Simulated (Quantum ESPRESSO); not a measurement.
Input of a Quantum ESPRESSO 7.5 run:

The input pw.in:

```
&CONTROL
  calculation = 'scf'
  prefix = 'pwscf'
  outdir = './tmp'
  pseudo_dir = './pseudo'
  tprnfor = .true.
  tstress = .true.
  disk_io = 'low'
/
&SYSTEM
  ibrav = 0
  celldm(1) = 8
  nat = 9
  ntyp = 2
  ecutwfc = 88
  nbnd = 33
  input_dft = 'r2scan'
  occupations = 'smearing'
  smearing = 'fd'
  degauss = 0.00367493
  nosym = .true.
/
&ELECTRONS
  conv_thr = 1d-08
  electron_maxstep = 120
  mixing_beta = 0.5
/
ATOMIC_SPECIES
Si    28.0850 Si_ONCV_PBE-1.2.upf
O     15.9990 O_ONCV_PBE-1.2.upf
CELL_PARAMETERS alat
  1.1613684664846   0.0000000000000   0.0000000000000
 -0.5806842332423   1.0057745951338   0.0000000000000
  0.0000000000000   0.0000000000000   1.2830355167864
ATOMIC_POSITIONS crystal
Si     0.4687982300    0.0000000000    0.6666666667
Si     0.5312017700    0.5312017700    0.0000000000
Si     0.0000000000    0.4687982300    0.3333333333
O      0.7314397900    0.1445383600    0.4521804000
O      0.8554616400    0.5869014300    0.1188470667
O      0.4130985700    0.2685602100    0.7855137333
O      0.2685602100    0.4130985700    0.2144862667
O      0.5869014300    0.8554616400    0.8811529333
O      0.1445383600    0.7314397900    0.5478196000
K_POINTS automatic
6 6 5 0 0 0
```

Contents of bands.in:

```
&CONTROL
  calculation = 'bands'
  prefix = 'pwscf'
  outdir = './tmp'
  pseudo_dir = './pseudo'
  disk_io = 'low'
  verbosity = 'high'
/
&SYSTEM
  ibrav = 0
  celldm(1) = 8
  nat = 9
  ntyp = 2
  ecutwfc = 88
  nbnd = 33
  input_dft = 'r2scan'
  occupations = 'smearing'
  smearing = 'fd'
  degauss = 0.00367493
  nosym = .true.
/
&ELECTRONS
  conv_thr = 1d-08
  electron_maxstep = 120
  mixing_beta = 0.5
  diago_full_acc = .true.
  startingwfc = 'random'
/
ATOMIC_SPECIES
Si    28.0850 Si_ONCV_PBE-1.2.upf
O     15.9990 O_ONCV_PBE-1.2.upf
CELL_PARAMETERS alat
  1.1613684664846   0.0000000000000   0.0000000000000
 -0.5806842332423   1.0057745951338   0.0000000000000
  0.0000000000000   0.0000000000000   1.2830355167864
ATOMIC_POSITIONS crystal
Si     0.4687982300    0.0000000000    0.6666666667
Si     0.5312017700    0.5312017700    0.0000000000
Si     0.0000000000    0.4687982300    0.3333333333
O      0.7314397900    0.1445383600    0.4521804000
O      0.8554616400    0.5869014300    0.1188470667
O      0.4130985700    0.2685602100    0.7855137333
O      0.2685602100    0.4130985700    0.2144862667
O      0.5869014300    0.8554616400    0.8811529333
O      0.1445383600    0.7314397900    0.5478196000
K_POINTS crystal
60
 0.0000000000  0.0000000000  0.0000000000 1
 0.0714285714  0.0000000000  0.0000000000 1
 0.1428571429  0.0000000000  0.0000000000 1
 0.2142857143  0.0000000000  0.0000000000 1
 0.2857142857  0.0000000000  0.0000000000 1
 0.3571428571  0.0000000000  0.0000000000 1
 0.4285714286  0.0000000000  0.0000000000 1
 0.5000000000  0.0000000000  0.0000000000 1
 0.4444444444  0.1111111111  0.0000000000 1
 0.3888888889  0.2222222222  0.0000000000 1
 0.3333333333  0.3333333333  0.0000000000 1
 0.2916666667  0.2916666667  0.0000000000 1
 0.2500000000  0.2500000000  0.0000000000 1
 0.2083333333  0.2083333333  0.0000000000 1
 0.1666666667  0.1666666667  0.0000000000 1
 0.1250000000  0.1250000000  0.0000000000 1
 0.0833333333  0.0833333333  0.0000000000 1
 0.0416666667  0.0416666667  0.0000000000 1
 0.0000000000  0.0000000000  0.0000000000 1
 0.0000000000  0.0000000000  0.1000000000 1
 0.0000000000  0.0000000000  0.2000000000 1
 0.0000000000  0.0000000000  0.3000000000 1
 0.0000000000  0.0000000000  0.4000000000 1
 0.0000000000  0.0000000000  0.5000000000 1
 0.0625000000  0.0000000000  0.5000000000 1
 0.1250000000  0.0000000000  0.5000000000 1
 0.1875000000  0.0000000000  0.5000000000 1
 0.2500000000  0.0000000000  0.5000000000 1
 0.3125000000  0.0000000000  0.5000000000 1
 0.3750000000  0.0000000000  0.5000000000 1
 0.4375000000  0.0000000000  0.5000000000 1
 0.5000000000  0.0000000000  0.5000000000 1
 0.4583333333  0.0833333333  0.5000000000 1
 0.4166666667  0.1666666667  0.5000000000 1
 0.3750000000  0.2500000000  0.5000000000 1
 0.3333333333  0.3333333333  0.5000000000 1
 0.3000000000  0.3000000000  0.5000000000 1
 0.2666666667  0.2666666667  0.5000000000 1
 0.2333333333  0.2333333333  0.5000000000 1
 0.2000000000  0.2000000000  0.5000000000 1
 0.1666666667  0.1666666667  0.5000000000 1
 0.1333333333  0.1333333333  0.5000000000 1
 0.1000000000  0.1000000000  0.5000000000 1
 0.0666666667  0.0666666667  0.5000000000 1
 0.0333333333  0.0333333333  0.5000000000 1
 0.0000000000  0.0000000000  0.5000000000 1
 0.5000000000  0.0000000000  0.5000000000 1
 0.5000000000  0.0000000000  0.4166666667 1
 0.5000000000  0.0000000000  0.3333333333 1
 0.5000000000  0.0000000000  0.2500000000 1
 0.5000000000  0.0000000000  0.1666666667 1
 0.5000000000  0.0000000000  0.0833333333 1
 0.5000000000  0.0000000000  0.0000000000 1
 0.3333333333  0.3333333333  0.0000000000 1
 0.3333333333  0.3333333333  0.0833333333 1
 0.3333333333  0.3333333333  0.1666666667 1
 0.3333333333  0.3333333333  0.2500000000 1
 0.3333333333  0.3333333333  0.3333333333 1
 0.3333333333  0.3333333333  0.4166666667 1
 0.3333333333  0.3333333333  0.5000000000 1
```

Potentials or basis: SG15 PBE 1.2.

Launch:

```sh
$ OMP_NUM_THREADS=1 mpirun -n 2 pw.x -nk 2 -in pw.in > pw.out
$ OMP_NUM_THREADS=1 mpirun -n 2 pw.x -nk 2 -in bands.in > bands.out
```

(1) Predict the largest force.

(2) What does it give for the band gap along the path?

(3) Predict the pressure.

(4) What does it give for the band gap on the k mesh?

## Answers

(1) 0.141 eV/Å.

(2) 6.53 eV, indirect (least direct gap 6.83 eV).

(3) 1.7 GPa.

(4) 6.53 eV, indirect (least direct gap 6.83 eV).

Caveat: the potentials were made for another functional, which shifts forces and pressure; some levels on the path didn't converge.

Cost: the r2SCAN band structure behind this (9 atoms in its input) took 8.2 min on 2 MPI ranks of AMD EPYC 9R45 (Zen 5). The host was shared with other jobs.
